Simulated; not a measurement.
# ScS (Fm-3m): a series of runs

One crystal, ScS, is run at these levels: PBE, PBE+D3(BJ); tasks: single point, relaxation of cell and atoms.

Everything below comes from runs of the program. Logs are shortened: lines on timing, memory, paths and dates and some standing lists are left out, and cuts for length are marked.

## (1) The structure

The structure is cubic, space group Fm-3m (No. 225). Conventional cell: a = 5.166 Å, b = 5.166 Å, c = 5.166 Å, α = 90.00°, β = 90.00°, γ = 90.00°. Around Sc (site symmetry m-3m) lie 6 S at 2.58 Å. S (site symmetry m-3m) has 6 Sc at 2.58 Å as nearest neighbours.

## (2) Single point, PBE

Contents of input.yaml:

```yaml
crystal:
  lattice:
    - [0.0, 2.583, 2.583]
    - [2.583, 0.0, 2.583]
    - [2.583, 2.583, 0.0]
  atoms:
    - { symbol: Sc, position: [0.5, 0.5, 0.5] }
    - { symbol: S, position: [0.0, 0.0, 0.0] }
kpoints:
  mp_grid: { grid: [9, 9, 9] }
scf:
  occupations: { method: gaussian, width: 0.1 }
hamiltonian:
  xc: pbe
  pseudopotentials: { kind: all_electron, lapw: { basis_error: 0.001 } }
output:
  forces: true
  stress: true
  eigenvalues: true
```

Potentials or basis: all-electron LAPW, scalar-relativistic.

Run with:

```
$ dft run input.yaml --threads 1 --pin off --max-ram 3072MiB --backend cpu --events-out ev --progress --plain --runs-dir out
```

What it wrote:

```text
Warning: RAYON_NUM_THREADS=1 ignored (pool sized by the plan → 1); use --threads N
LAPW: plane waves up to 7.622 Å⁻¹, error target 1.0e-3 eV per atom; small_component_spin mean_spin; S in spheres of 1.156 Å, 14 of its electrons in bands, Dirac shells []; Sc in spheres of 1.427 Å, 11 of its electrons in bands, Dirac shells [] (how accurate: hamiltonian.pseudopotentials.lapw.basis_error, Limitations)
Engine: dft, aarch64-unknown-linux-gnu
Pseudopotentials: kind: all_electron
Pseudopotential: Sc, LAPW, valence charge 11, lapw/all_electron/scalar/gaussian/Sc, Koelling and Harmon's equation, gaussian nucleus
Pseudopotential: S, LAPW, valence charge 14, lapw/all_electron/scalar/gaussian/S, Koelling and Harmon's equation, gaussian nucleus
Functional definition: PBE
  parameter kappa = 0.804
  parameter beta = 0.06672455060314922
  exchange = pbe_x(kappa = kappa, mu = beta*pi^2/3)
  correlation = pbe_c(beta = beta)
Crystal: 2 atoms, lattice volume = 34.467 Å³
Basis set: ecut = 221.33430661569724 eV, 259 PW (Γ), exchange–correlation at level 2
Bands: 17, of which v1, the nominal top of the filled ones, is band 13 counted from 1 (12 counted from 0)
Symmetry: 48 space group operations
Space group: Fm-3m (ITA 225), of the structure as read, at distance tolerance 3.3e-5 Å
k-points: 35 of 729
Non-local potential: Sc, projectors of the file, none
Non-local potential: S, projectors of the file, none
Initial density: superposition of atomic densities (chi_scale 0.1, normalization cell, long waves kept (reshape's long-wave potential 0.00 eV rms))
Initial wavefunctions: plane waves of lowest kinetic energy (no species holds an atomic orbital)
Functional: x = pbe(κ = 0.804, μ = 0.2195149727645171), c = pbe(β = 0.06672455060314922)
iter 1 solved again at ethr=2.08e-3 eV; its pass at ethr=1.00e-1 eV (dr2=5.20e-1 eV) is discarded
SCF iter   1: F=—  HF=-31662.161009 eV  |F-HF|=—  |Δ(HF+E_count)|=         —  Δρ=2.95e-2  dr2=5.21e-1  ethr=2.08e-3  ⟨swp⟩=2.1  Hψ=4112  notcnv=0
preconditioner: auto → Kerker (q_TF=auto, 2.586 Å⁻¹)  [metal: Δε(μ)=0.054 eV  Ē_g=9.447 eV  σ=0.100 eV  W_gap=0.30  n_scr=14 (ndim 8)  ℏωp=19.0 eV  f_vac=0.000  D(μ)=1.32/eV (n_scr^D=14)]
SCF iter   2: F=—  HF=-31662.006654 eV  |F-HF|=—  |Δ(HF+E_count)|=   1.54e-1  Δρ=1.37e-2  dr2=1.08e-1  ethr=2.08e-3  ⟨swp⟩=3.5  Hψ=5706  notcnv=0
automatic band count: the SCF goes on with 21 bands, as 17 were too few: the levels above may hold too much charge
SCF iter   3: F=—  HF=-31662.004368 eV  |F-HF|=—  |Δ(HF+E_count)|=   2.29e-3  Δρ=9.74e-3  dr2=5.78e-2  ethr=4.33e-4  ⟨swp⟩=2.0  Hψ=1953  notcnv=0
iter 4 solved again at ethr=2.39e-6 eV; its pass at ethr=2.31e-4 eV (dr2=5.98e-4 eV) is discarded
SCF iter   4: F=—  HF=-31662.003086 eV  |F-HF|=—  |Δ(HF+E_count)|=         —  Δρ=1.71e-3  dr2=5.98e-4  ethr=2.39e-6  ⟨swp⟩=2.0  Hψ=3376  notcnv=0
the basis was enlarged: its passes take 142.7 KiB over the memory plan, 1 of 1 planned eigensolver slots
SCF iter   5: F=—  HF=-31662.002202 eV  |F-HF|=—  |Δ(HF+E_count)|=   8.83e-4  Δρ=3.11e-4  dr2=2.07e-5  ethr=2.39e-6  ⟨swp⟩=2.7  Hψ=1985  notcnv=0
SCF iter   6: F=—  HF=-31662.002218 eV  |F-HF|=—  |Δ(HF+E_count)|=   1.52e-5  Δρ=1.23e-4  dr2=6.90e-6  ethr=8.26e-8  ⟨swp⟩=3.0  Hψ=2017  notcnv=0
SCF iter   7: F=—  HF=-31662.002218 eV  |F-HF|=—  |Δ(HF+E_count)|=   1.31e-7  Δρ=2.71e-5  dr2=1.67e-7  ethr=2.76e-8  ⟨swp⟩=2.2  Hψ=1962  notcnv=0
SCF iter   8: F=-31662.002218 eV  HF=-31662.002218 eV  |F-HF|=5.03e-9  |Δ(HF+E_count)|=   1.90e-7  Δρ=5.33e-6  dr2=1.01e-8  ethr=6.70e-10  ⟨swp⟩=3.0  Hψ=2054  notcnv=0
SCF 1 converged in 8 iterations: F = -31662.002218 eV  dr2 = 1.01e-8
SCF converged after 8 iterations
Free energy (F): -31662.002218 eV
Harris-Foulkes:  -31662.002218 eV  (|F-HF|=5.03e-9)
Internal energy: -31661.996480 eV  (E = F + TS)
E sigma→0 (E₀):  -31661.999349 eV
Entropy (-TS):   -0.005738 eV (-2.869 meV/atom)
Fermi energy:    13.203141 eV
--- Per-component energies (eV) ---
  E_band       = -1330.619448
  E_kinetic    = 31891.703632
  E_xc         = -1764.968356
  E_electrostatic = -61788.731756  (all electrons and nuclei)
  E_smearing   = -0.005738  (= −TS)
  E_closure    = 0.000000  (closes the sum)
  E_atoms      = -31649.576235  (free atoms, spherical and without spin; not in F)
  Σ components = -31662.002218   (vs F -31662.002218, Δ=0.00e0)
  Basis errors (estimates in eV, not in F): energy 2.7e-4 per atom: plane waves 2.3e-4 (1.3e-4 summed), levels above the bands 0.0e0, relativity 5.8e-8, radial functions 4.5e-5, core shells 2.3e-7; eigenvalues (radial functions only) 3.0e-6; not estimated: angular momenta, meshes, grids; target (lapw.basis_error) 1.0e-3; muffin-tin radii S 1.156 Å, Sc 1.427 Å
--- Forces (eV/Å), atoms counted from 1 ---
  atom   1  Sc     0.00000000     0.00000000     0.00000000
  atom   2  S     -0.00000000     0.00000000     0.00000000
  max |Σ_I F_I| component: 1.45e-30 eV/Å
--- Stress (GPa, compression-positive) ---
        3.117380       0.000000      -0.000000
        0.000000       3.117380       0.000000
       -0.000000       0.000000       3.117380
  P = ⅓ Tr σ = 3.1174 GPa (31.174 kbar)
--- Band table (eV; the first three rows and the last of 35) ---
  k-point 0: bands = ["-193.7908", "-138.5576", "-138.5576", "-138.5576", "-37.0919", "-15.6998", "-15.6998", "-15.6998", "-2.4049", "10.2063", "10.2063", "10.2063", "12.8884", "12.8884", "12.8884", "13.3941", "13.3941", "15.8732", "21.8533", "23.4863", "23.4863"]
  k-point 1: bands = ["-193.7908", "-138.5576", "-138.5576", "-138.5576", "-37.0899", "-15.7236", "-15.7019", "-15.7019", "-2.2662", "9.3933", "9.7991", "9.7991", "13.1023", "13.1023", "13.1191", "13.9559", "13.9559", "16.5214", "21.6161", "23.2403", "23.2403"]
  k-point 2: bands = ["-193.7908", "-138.5576", "-138.5576", "-138.5576", "-37.0847", "-15.7832", "-15.7071", "-15.7071", "-1.8896", "7.9150", "9.0918", "9.0918", "13.4600", "13.6065", "13.6065", "15.1963", "15.1963", "17.6272", "21.0113", "22.2586", "22.2586"]
  k-point 34: bands = ["-193.7908", "-138.5576", "-138.5576", "-138.5576", "-37.0693", "-15.8233", "-15.7987", "-15.7624", "-1.0628", "7.0804", "7.5928", "7.9410", "13.6317", "14.3772", "15.1808", "15.5169", "15.7774", "19.8640", "20.3662", "20.7848", "22.2494"]
```

It took 4.9 s on 1 thread of Arm Neoverse V2, shared host; peak memory 0.28 GiB.

Results:

| Property | Result |
| --- | --- |
| Free energy | -31662.0022 eV |
| Pressure | 3.1 GPa |
| Band gap on the k mesh | none (metal or under the smearing width) |

## (3) Single point, PBE

Changes to input.yaml since step 2:

```diff
@@ -11,3 +11,3 @@
 scf:
-  occupations: { method: gaussian, width: 0.1 }
+  occupations: { method: gaussian, width: 0.028 }
 hamiltonian:
```

Potentials or basis: all-electron LAPW, scalar-relativistic.

Run with:

```
$ dft run input.yaml --threads 1 --pin off --max-ram 3072MiB --backend cpu --events-out ev --progress --plain --runs-dir out
```

Wall time 3.9 s (1 thread of Arm Neoverse V2, shared host); peak memory 0.26 GiB.

The run converged. Its results:

| Item | Value |
| --- | --- |
| Free energy | -31661.9995 eV |
| Pressure | 3.1 GPa |
| Band gap on the k mesh | none (metal or under the smearing width) |

Levels at points of the mesh, in eV from the Fermi level:
```
           k point  band 10  band 11  band 12  band 13  band 14  band 15  band 16  band 17
(0.00, 0.00, 0.00)    -3.02    -3.02    -3.02    -0.33    -0.33    -0.33     0.17     0.17
```

## (4) Relaxation of cell and atoms, PBE+D3(BJ)

Changes to input.yaml since step 3:

```diff
@@ -11,5 +11,6 @@
 scf:
-  occupations: { method: gaussian, width: 0.028 }
+  occupations: { method: fermi_dirac, width: 0.05 }
 hamiltonian:
   xc: pbe
+  dispersion: d3bj
   pseudopotentials: { kind: all_electron, lapw: { basis_error: 0.001 } }
@@ -18,2 +19,5 @@
   stress: true
-  eigenvalues: true
+relax:
+  f_tol: 0.005
+  max_steps: 60
+  cell: {}
```

Run with:

```
$ dft run input.yaml --threads 1 --pin off --max-ram 3072MiB --backend cpu --events-out ev --progress --plain --runs-dir out
```

It took 10 s on 1 thread of Arm Neoverse V2, shared host; peak memory 0.28 GiB.

The run converged. Its results:

```yaml
Free_energy: -31662.9082 eV
Relaxed_volume: 17.04 Å³/atom
Relaxed_cell: a = 3.640 Å, b = 3.640 Å, c = 3.640 Å, α = 60.00°, β = 60.00°, γ = 60.00°
Space_group_after_relaxing_to_0.05_Å: Fm-3m (No. 225)
Energy_gained_by_relaxing: 0.7 meV/atom
Ionic_steps: 4
Pressure_after_relaxing: 0.0 GPa
```

Step by step:
```csv
step,energy change (eV),largest force (eV/Å),volume (Å³)
1,0.0000,0.0000,34.47
2,-0.0014,0.0000,34.06
3,-0.0014,0.0000,34.09
4,-0.0014,0.0000,34.09
```

Final structure:
```cif
data_structure
_symmetry_space_group_name_H-M 'P 1'
_symmetry_Int_Tables_number 1
_cell_length_a 3.6395
_cell_length_b 3.6395
_cell_length_c 3.6395
_cell_angle_alpha 60.000
_cell_angle_beta 60.000
_cell_angle_gamma 60.000
_cell_volume 34.09
loop_
_atom_site_label
_atom_site_type_symbol
_atom_site_fract_x
_atom_site_fract_y
_atom_site_fract_z
_atom_site_occupancy
Sc1 Sc 0.50000 0.50000 0.50000 1
S1 S 0.00000 0.00000 0.00000 1
```

## (5) Relaxation of cell and atoms, PBE

Changes to input.yaml since step 4:

```diff
@@ -14,3 +14,2 @@
   xc: pbe
-  dispersion: d3bj
   pseudopotentials: { kind: all_electron, lapw: { basis_error: 0.001 } }
```

Run with:

```
$ dft run input.yaml --threads 1 --pin off --max-ram 3072MiB --backend cpu --events-out ev --progress --plain --runs-dir out
```

Run time: 11 s. Hardware: 1 thread of Arm Neoverse V2, shared host; peak memory 0.28 GiB.

Results (log left out):

```yaml
Free_energy: -31662.0136 eV
Relaxed_volume: 17.75 Å³/atom
Relaxed_cell: a = 3.689 Å, b = 3.689 Å, c = 3.689 Å, α = 60.00°, β = 60.00°, γ = 60.00°
Space_group_after_relaxing_to_0.05_Å: Fm-3m (No. 225)
Energy_gained_by_relaxing: 4.9 meV/atom
Ionic_steps: 4
Pressure_after_relaxing: 0.0 GPa
```

Step by step:
```tsv
step	energy change (eV)	largest force (eV/Å)	volume (Å³)
1	0.0000	0.0000	34.47
2	-0.0098	0.0000	35.57
3	-0.0098	0.0000	35.50
4	-0.0098	0.0000	35.50
```

Final structure:
```yaml
crystal:
  lattice:
    - [0.00000, 2.60860, 2.60860]
    - [2.60860, 0.00000, 2.60860]
    - [2.60860, 2.60860, 0.00000]
  atoms:
    - { symbol: Sc, position: [0.50000, 0.50000, 0.50000] }
    - { symbol: S, position: [0.00000, 0.00000, 0.00000] }
```

PBE usually gives volumes a little too large and moduli too small. Zero-point motion and thermal expansion aren't in these numbers.

## (6) Single point, PBE

Changes to input.yaml since step 5:

```diff
@@ -11,3 +11,3 @@
 scf:
-  occupations: { method: fermi_dirac, width: 0.05 }
+  occupations: { method: gaussian, width: 0.025 }
 hamiltonian:
@@ -18,5 +18,2 @@
   stress: true
-relax:
-  f_tol: 0.005
-  max_steps: 60
-  cell: {}
+  eigenvalues: true
```

Potentials or basis: all-electron LAPW, scalar-relativistic.

Run with:

```
$ dft run input.yaml --threads 1 --pin off --max-ram 3072MiB --backend cpu --events-out ev --progress --plain --runs-dir out
```

What it wrote:

```text
Warning: RAYON_NUM_THREADS=1 ignored (pool sized by the plan → 1); use --threads N
LAPW: plane waves up to 7.622 Å⁻¹, error target 1.0e-3 eV per atom; small_component_spin mean_spin; S in spheres of 1.156 Å, 14 of its electrons in bands, Dirac shells []; Sc in spheres of 1.427 Å, 11 of its electrons in bands, Dirac shells [] (how accurate: hamiltonian.pseudopotentials.lapw.basis_error, Limitations)
Engine: dft, x86_64-unknown-linux-gnu
[... 8 set-up lines as earlier in the session ...]
Crystal: 2 atoms, lattice volume = 34.467 Å³
Basis set: ecut = 221.33430662871598 eV, 259 PW (Γ), exchange–correlation at level 2
Bands: 17, of which v1, the nominal top of the filled ones, is band 13 counted from 1 (12 counted from 0)
[... 2 set-up lines as earlier in the session ...]
k-points: 35 of 729
[... 5 set-up lines as earlier in the session ...]
[... 12 lines left out ...]
SCF converged after 7 iterations
Free energy (F): -31661.999403 eV
Harris-Foulkes:  -31661.999403 eV  (|F-HF|=3.15e-9)
Internal energy: -31661.999000 eV  (E = F + TS)
E sigma→0 (E₀):  -31661.999202 eV
Entropy (-TS):   -0.000403 eV (-0.202 meV/atom)
Fermi energy:    13.223982 eV
--- Per-component energies (eV) ---
  E_band       = -1330.632181
  E_kinetic    = 31891.675759
  E_xc         = -1764.968382
  E_electrostatic = -61788.706378  (all electrons and nuclei)
  E_smearing   = -0.000403  (= −TS)
  E_closure    = 0.000000  (closes the sum)
  E_atoms      = -31649.576235  (free atoms, spherical and without spin; not in F)
  Σ components = -31661.999403   (vs F -31661.999403, Δ=0.00e0)
  Basis errors (estimates in eV, not in F): energy 2.7e-4 per atom: plane waves 2.3e-4 (1.3e-4 summed), levels above the bands 0.0e0, relativity 5.8e-8, radial functions 4.5e-5, core shells 2.3e-7; eigenvalues (radial functions only) 1.8e-6; not estimated: angular momenta, meshes, grids; target (lapw.basis_error) 1.0e-3; muffin-tin radii S 1.156 Å, Sc 1.427 Å
--- Forces (eV/Å), atoms counted from 1 ---
  atom   1  Sc    -0.00000000     0.00000000     0.00000000
  atom   2  S      0.00000000     0.00000000     0.00000000
  max |Σ_I F_I| component: 1.60e-31 eV/Å
--- Stress (GPa, compression-positive) ---
        3.076837       0.000000       0.000000
        0.000000       3.076837      -0.000000
        0.000000      -0.000000       3.076837
  P = ⅓ Tr σ = 3.0768 GPa (30.768 kbar)
--- Band table (eV; the first three rows and the last of 35) ---
  k-point 0: bands = ["-193.7954", "-138.5623", "-138.5623", "-138.5623", "-37.0873", "-15.6954", "-15.6954", "-15.6954", "-2.4066", "10.2045", "10.2045", "10.2045", "12.8902", "12.8902", "12.8902", "13.3964", "13.3964"]
  k-point 1: bands = ["-193.7954", "-138.5623", "-138.5623", "-138.5623", "-37.0853", "-15.7193", "-15.6975", "-15.6975", "-2.2679", "9.3919", "9.7977", "9.7977", "13.1042", "13.1042", "13.1207", "13.9579", "13.9579"]
  k-point 2: bands = ["-193.7954", "-138.5623", "-138.5623", "-138.5623", "-37.0801", "-15.7790", "-15.7028", "-15.7028", "-1.8913", "7.9139", "9.0908", "9.0908", "13.4615", "13.6086", "13.6086", "15.1981", "15.1981"]
  k-point 34: bands = ["-193.7954", "-138.5623", "-138.5623", "-138.5623", "-37.0647", "-15.8191", "-15.7944", "-15.7581", "-1.0648", "7.0795", "7.5919", "7.9400", "13.6333", "14.3794", "15.1832", "15.5203", "15.7803"]
```

Wall time 5 s (1 thread of Intel Xeon Platinum 8259CL at 2.50GHz (Skylake/Cascade Lake), shared host); peak memory 0.29 GiB.

Results:

```yaml
Free_energy: -31661.9994 eV
Pressure: 3.1 GPa
Band_gap_on_the_k_mesh: none (metal or under the smearing width)
```

## (7) Overview

```tsv
task	level	cell	cutoff (eV)	smearing	gap on the mesh (eV)	pressure (GPa)	relaxed volume (Å³/atom)
single point	PBE	as given	221	gaussian 0.1 eV	none	3.1	-
single point	PBE	as given	221	gaussian 0.028 eV	none	3.1	-
relaxation of cell and atoms	PBE+D3(BJ)	relaxed	-	fermi-dirac 0.05 eV	-	0.0	17.04
relaxation of cell and atoms	PBE	relaxed	-	fermi-dirac 0.05 eV	-	0.0	17.75
single point	PBE	as given	221	gaussian 0.025 eV	none	3.1	-
```

Alike in all rows: potentials or basis all-electron LAPW, scalar-relativistic; no spin polarisation; k mesh 9 × 9 × 9; basis error allowed 0.001 eV/atom.

Every run on the cell as given and a fine mesh finds a metal.

Compare energies only between runs with the same functional and basis.
